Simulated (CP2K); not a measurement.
# CrN (F-43m) in CP2K: settings compared, part 2 of 2

CP2K 2026.2. Earlier steps stand in the parts before.

## 3. Band structure, SCAN, collinear spin, ferromagnetic start

Input file crn_bands.inp:

```
&GLOBAL
  PROJECT crn_bands
  RUN_TYPE ENERGY_FORCE
  PRINT_LEVEL LOW
&END GLOBAL
&FORCE_EVAL
  METHOD QS
  STRESS_TENSOR ANALYTICAL
  &DFT
    BASIS_SET_FILE_NAME BASIS_MOLOPT_UZH
    POTENTIAL_FILE_NAME POTENTIAL_UZH
    UKS T
    MULTIPLICITY 4
    &MGRID
      CUTOFF 675
      REL_CUTOFF 60
      NGRIDS 5
    &END MGRID
    &QS
      METHOD GPW
      EPS_DEFAULT 1.0E-9
    &END QS
    &KPOINTS
      SCHEME MONKHORST-PACK 10 10 10
      GAMMA_CENTERED T
      SYMMETRY T
      SYMMETRY_BACKEND SPGLIB
    &END KPOINTS
    &SCF
      SCF_GUESS ATOMIC
      EPS_SCF 1.0E-6
      MAX_SCF 150
      ADDED_MOS 13 16
      CHOLESKY OFF
      EPS_EIGVAL 1.0E-7
      &DIAGONALIZATION ON
        ALGORITHM STANDARD
      &END DIAGONALIZATION
      &MIXING ON
        METHOD PULAY_MIXING
        ALPHA 0.4
        BETA 1.5
        NBUFFER 6
      &END MIXING
      &SMEAR ON
        METHOD FERMI_DIRAC
        ELECTRONIC_TEMPERATURE [K] 580.226
      &END SMEAR
    &END SCF
    &XC
      &XC_FUNCTIONAL
        &MGGA_X_SCAN
        &END MGGA_X_SCAN
        &MGGA_C_SCAN
        &END MGGA_C_SCAN
      &END XC_FUNCTIONAL
    &END XC
    &PRINT
      &KPOINTS ON
      &END KPOINTS
      &MULLIKEN ON
      &END MULLIKEN
      &MO ON
        ENERGIES T
        OCCUPATION_NUMBERS T
        &EACH
          QS_SCF 0
        &END EACH
        ADD_LAST NUMERIC
      &END MO
      &LOWDIN ON
      &END LOWDIN
      &HIRSHFELD ON
        SHAPE_FUNCTION DENSITY
      &END HIRSHFELD
      &BAND_STRUCTURE
        FILE_NAME bands.bs
        ADDED_MOS 6
        &KPOINT_SET
          UNITS B_VECTOR
          NPOINTS 10
          SPECIAL_POINT GAMMA 0.00000000 0.00000000 0.00000000
          SPECIAL_POINT X 0.50000000 0.00000000 0.50000000
          SPECIAL_POINT W 0.50000000 0.25000000 0.75000000
          SPECIAL_POINT K 0.37500000 0.37500000 0.75000000
          SPECIAL_POINT GAMMA 0.00000000 0.00000000 0.00000000
          SPECIAL_POINT L 0.50000000 0.50000000 0.50000000
          SPECIAL_POINT U 0.62500000 0.25000000 0.62500000
          SPECIAL_POINT W 0.50000000 0.25000000 0.75000000
          SPECIAL_POINT L 0.50000000 0.50000000 0.50000000
          SPECIAL_POINT K 0.37500000 0.37500000 0.75000000
        &END KPOINT_SET
        &KPOINT_SET
          UNITS B_VECTOR
          NPOINTS 10
          SPECIAL_POINT U 0.62500000 0.25000000 0.62500000
          SPECIAL_POINT X 0.50000000 0.00000000 0.50000000
        &END KPOINT_SET
      &END BAND_STRUCTURE
    &END PRINT
  &END DFT
  &SUBSYS
    &CELL
      A 3.1110693300 0.0000000000 0.0000000000
      B 1.5555346650 2.6942650727 0.0000000000
      C 1.5555346650 0.8980883576 2.5401774710
      PERIODIC XYZ
    &END CELL
    &COORD
      SCALED
      Cr  0.7500000000 0.7500000000 0.7500000000
      N   0.0000000000 0.0000000000 0.0000000000
    &END COORD
    &KIND Cr
      BASIS_SET TZVP-MOLOPT-SCAN-GTH-q14
      POTENTIAL GTH-SCAN-q14
      MAGNETIZATION 3.0
    &END KIND
    &KIND N
      BASIS_SET TZVP-MOLOPT-SCAN-GTH-q5
      POTENTIAL GTH-SCAN-q5
    &END KIND
    &PRINT
      &ATOMIC_COORDINATES ON
      &END ATOMIC_COORDINATES
      &CELL ON
      &END CELL
      &SYMMETRY ON
      &END SYMMETRY
    &END PRINT
  &END SUBSYS
  &PRINT
    &FORCES ON
    &END FORCES
    &STRESS_TENSOR ON
    &END STRESS_TENSOR
  &END PRINT
&END FORCE_EVAL
```

Potentials or basis: POTENTIAL_UZH Cr GTH-SCAN-q14, N GTH-SCAN-q5; TZVP-MOLOPT-SCAN-GTH basis.

On the command line:

```bash
$ OMP_NUM_THREADS=1 cp2k.psmp -i crn_bands.inp -o crn_bands.out
```

crn_bands.out:

```text

 CP2K| version string:                                       CP2K version 2026.2
 CP2K| Input file name                                             crn_bands.inp

 GLOBAL| Force Environment number                                              1
 GLOBAL| Basis set file name                                    BASIS_MOLOPT_UZH
 GLOBAL| Potential file name                                       POTENTIAL_UZH
 GLOBAL| MM Potential file name                                     MM_POTENTIAL
 GLOBAL| Coordinate file name                                      __STD_INPUT__
 GLOBAL| Method name                                                        CP2K
 GLOBAL| Project name                                                  crn_bands
 GLOBAL| Run type                                                   ENERGY_FORCE
 GLOBAL| FFT library                                                       FFTW3
 GLOBAL| Diagonalization library                                       ScaLAPACK
 GLOBAL| Cholesky decomposition library                                ScaLAPACK
 GLOBAL| DGEMM library                                                      BLAS
 GLOBAL| Direct generalized diagonalization requested                          F
[... 685 lines left out ...]
 KPOINTS| Number of k-points in set    2                                      11
 KPOINTS| In units of b-vector [2pi/Bohr]
 KPOINTS| Special point     1           U     0.625000     0.250000     0.625000
 KPOINTS| Special point     2           X     0.500000     0.000000     0.500000

 ENERGY| Total FORCE_EVAL ( QS ) energy [hartree]            -95.249019287288860

 FORCES| Atomic forces [hartree/bohr]
 FORCES|   Atom     x               y               z               |f|
 FORCES|      1  5.75160715E-07 -6.14356798E-07  9.63486148E-07   1.27927702E-06
 FORCES|      2  3.90707469E-05 -3.26734001E-05  5.83309422E-05   7.74375436E-05
 FORCES| Sum     3.96459076E-05 -3.32877569E-05  5.92944283E-05
 FORCES| Total atomic force                                       7.87127816E-05

 STRESS| Analytical stress tensor [bar]
 STRESS|                        x                   y                   z
 STRESS|      x        4.31824479649E+04  -2.29639052179E+00  -1.58040257218E+00
 STRESS|      y       -2.29639052179E+00   4.31812630863E+04   4.01017982594E-01
 STRESS|      z       -1.58040257218E+00   4.01017982594E-01   4.31870802128E+04
 STRESS| 1/3 Trace                                             4.31835970880E+04
 STRESS| Determinant                                           8.05297668033E+13

 STRESS| Eigenvectors and eigenvalues of the analytical stress tensor [bar]
 STRESS|                        1                   2                   3
 STRESS| Eigenvalues   4.31794250167E+04   4.31836028915E+04   4.31877633559E+04
 STRESS|      x           0.631895957145      0.690897719331     -0.351237584502
 STRESS|      y           0.769795052963     -0.612161527205      0.180759069048
 STRESS|      z           0.090128107587      0.384601879913      0.918672040605
```

bands.bs:

```text
# Set 1: 10 special points, 91 k-points, 30 bands
#  Special point 1          0.00000000     0.00000000     0.00000000  GAMMA
#  Special point 2          0.50000000     0.00000000     0.50000000  X
#  Special point 3          0.50000000     0.25000000     0.75000000  W
#  Special point 4          0.37500000     0.37500000     0.75000000  K
#  Special point 5          0.00000000     0.00000000     0.00000000  GAMMA
#  Special point 6          0.50000000     0.50000000     0.50000000  L
#  Special point 7          0.62500000     0.25000000     0.62500000  U
#  Special point 8          0.50000000     0.25000000     0.75000000  W
#  Special point 9          0.50000000     0.50000000     0.50000000  L
#  Special point 10         0.37500000     0.37500000     0.75000000  K
#  Point 1      Spin 1:     0.00000000     0.00000000     0.00000000       0.01098901
#   Band    Energy [eV]     Occupation
       1   -65.18414134     1.00000000
       2   -35.32533795     1.00000000
       3   -35.32532957     1.00000000
       4   -35.32532955     1.00000000
       5    -6.35199794     1.00000000
       6     5.13562217     1.00000000
[... 1431 lines left out ...]
      30    62.89113931     0.00000000
#  Point 23     Spin 2:     0.47500000     0.27500000     0.75000000       0.01098901
#   Band    Energy [eV]     Occupation
       1   -62.11447329     1.00000000
       2   -32.29534230     1.00000000
       3   -32.24436329     1.00000000
       4   -32.20287742     1.00000000
       5    -4.79530999     1.00000000
       6     5.10722450     1.00000000
[... 13 lines left out ...]
      20    39.16954797     0.00000000
      21    39.56291884     0.00000000
```

Hardware: 1 thread of Arm Neoverse V2, shared host.

Results:

```yaml
Free_energy: -2591.8576 eV
Net_moment: 2.22 μB per cell
Absolute_moment: 2.55 μB per cell
Site_moments: Cr +2.54; N -0.33 μB
Mulliken_charges: Cr +0.68; N -0.68 e
Hirshfeld_charges: Cr +0.43; N -0.43 e
```

Caveat: the gradient functional as typed is unsteady where the spins cancel, so forces, pressure and what rests on them aren't listed; Mulliken charges move with the basis; the basis of atomic orbitals isn't converged, which shifts pressures, moduli and gaps; a cell with one magnetic atom can't hold antiferromagnetic order, which such compounds often take.

## 4. Band structure, TASK, collinear spin, ferromagnetic start

crn_bands.inp, as its differences from that of step 3:

```diff
@@ -16,3 +16,3 @@
       REL_CUTOFF 60
-      NGRIDS 5
+      NGRIDS 4
     &END MGRID
@@ -46,3 +46,3 @@
         METHOD FERMI_DIRAC
-        ELECTRONIC_TEMPERATURE [K] 580.226
+        ELECTRONIC_TEMPERATURE [K] 1160.452
       &END SMEAR
@@ -51,6 +51,6 @@
       &XC_FUNCTIONAL
-        &MGGA_X_SCAN
-        &END MGGA_X_SCAN
-        &MGGA_C_SCAN
-        &END MGGA_C_SCAN
+        &MGGA_X_TASK
+        &END MGGA_X_TASK
+        &LDA_C_PW
+        &END LDA_C_PW
       &END XC_FUNCTIONAL
@@ -70,10 +70,5 @@
       &END MO
-      &LOWDIN ON
-      &END LOWDIN
-      &HIRSHFELD ON
-        SHAPE_FUNCTION DENSITY
-      &END HIRSHFELD
       &BAND_STRUCTURE
         FILE_NAME bands.bs
-        ADDED_MOS 6
+        ADDED_MOS 4
         &KPOINT_SET
@@ -103,5 +98,4 @@
     &CELL
-      A 3.1110693300 0.0000000000 0.0000000000
-      B 1.5555346650 2.6942650727 0.0000000000
-      C 1.5555346650 0.8980883576 2.5401774710
+      ABC 3.1110693300 3.1110693300 3.1110693300
+      ALPHA_BETA_GAMMA 59.9999999997 60.0000000003 59.9999999999
       PERIODIC XYZ
@@ -127,4 +121,2 @@
       &END CELL
-      &SYMMETRY ON
-      &END SYMMETRY
     &END PRINT
```

On the command line:

```bash
$ OMP_NUM_THREADS=1 cp2k.psmp -i crn_bands.inp -o crn_bands.out
```

It converged, with:

- Free energy: -2592.9124 eV
- Net moment: 2.99 μB per cell
- Absolute moment: 3.67 μB per cell
- Site moments: Cr +3.62; N -0.63 μB
- Mulliken charges: Cr +0.77; N -0.77 e

Caveat: the gradient functional as typed is unsteady where the spins cancel, so forces, pressure and what rests on them aren't listed; Mulliken charges move with the basis; the pressure on the cell as given is tens of GPa; the potentials were made for another functional, which shifts forces and pressure; the basis of atomic orbitals isn't converged, which shifts pressures, moduli and gaps; a cell with one magnetic atom can't hold antiferromagnetic order, which such compounds often take.

## 5. For comparison

An earlier run on the cell as given: functional PBEsol; potentials or basis GTH_POTENTIALS Cr GTH-PBE-q14; POTENTIAL_UZH N GTH-PBE-q5; TZVP-MOLOPT-SR-GTH, TZVP-MOLOPT-PBE-GTH basis; density cutoff 6803 eV; k mesh 10 × 10 × 10; occupations fermi-dirac, width 0.05 eV; collinear spin, ferromagnetic start; starting moments [3.0, 0.0] μB.

- Pressure: -7.1 GPa
- Net moment: 1.97 μB per cell
- Absolute moment: 2.20 μB per cell
- Site moments: Cr +2.21; N -0.24 μB
- Mulliken charges: Cr +0.64; N -0.64 e
- Hirshfeld charges: Cr +0.37; N -0.37 e

## 6. Overview

| task | level | potentials or basis | smearing | EPS_DEFAULT | NGRIDS | points a segment of the path (NPOINTS) | bands added on the path | CUTOFF of the grids | moment (μB) |
| --- | --- | --- | --- | --- | --- | --- | --- | --- | --- |
| band structure | r2SCAN | POTENTIAL_UZH Cr GTH-SCAN-q14, N GTH-SCAN-q5; TZVP-MOLOPT-SCAN-GTH basis | fermi-dirac 0.05 eV | 1.0E-9 | 5 | 8 | 6 | 675 Ry | 2.22 |
| band structure | SCAN | POTENTIAL_UZH Cr GTH-SCAN-q14, N GTH-SCAN-q5; TZVP-MOLOPT-SCAN-GTH basis | fermi-dirac 0.05 eV | 1.0E-9 | 5 | 10 | 6 | 675 Ry | 2.22 |
| band structure | TASK | POTENTIAL_UZH Cr GTH-SCAN-q14, N GTH-SCAN-q5; TZVP-MOLOPT-SCAN-GTH basis | fermi-dirac 0.1 eV | 1.0E-9 | 4 | 10 | 4 | 675 Ry | 2.99 |
| single point | PBEsol | GTH_POTENTIALS Cr GTH-PBE-q14; POTENTIAL_UZH N GTH-PBE-q5; TZVP-MOLOPT-SR-GTH, TZVP-MOLOPT-PBE-GTH basis | fermi-dirac 0.05 eV | 1.0E-10 | 5 | - | - | 500 Ry | 1.97 |

Alike in all rows: spin collinear, ferromagnetic start; cell as given; k mesh 10 × 10 × 10.

Caveats: the basis of atomic orbitals isn't converged, which shifts pressures, moduli and gaps; a cell with one magnetic atom can't hold antiferromagnetic order, which such compounds often take; the gradient functional as typed is unsteady where the spins cancel, so forces, pressure and what rests on them aren't listed (some runs); the potentials were made for another functional, which shifts forces and pressure (some runs); the pressure on the cell as given is tens of GPa (some runs).

Absolute energies hang on the potentials; compare differences alone.
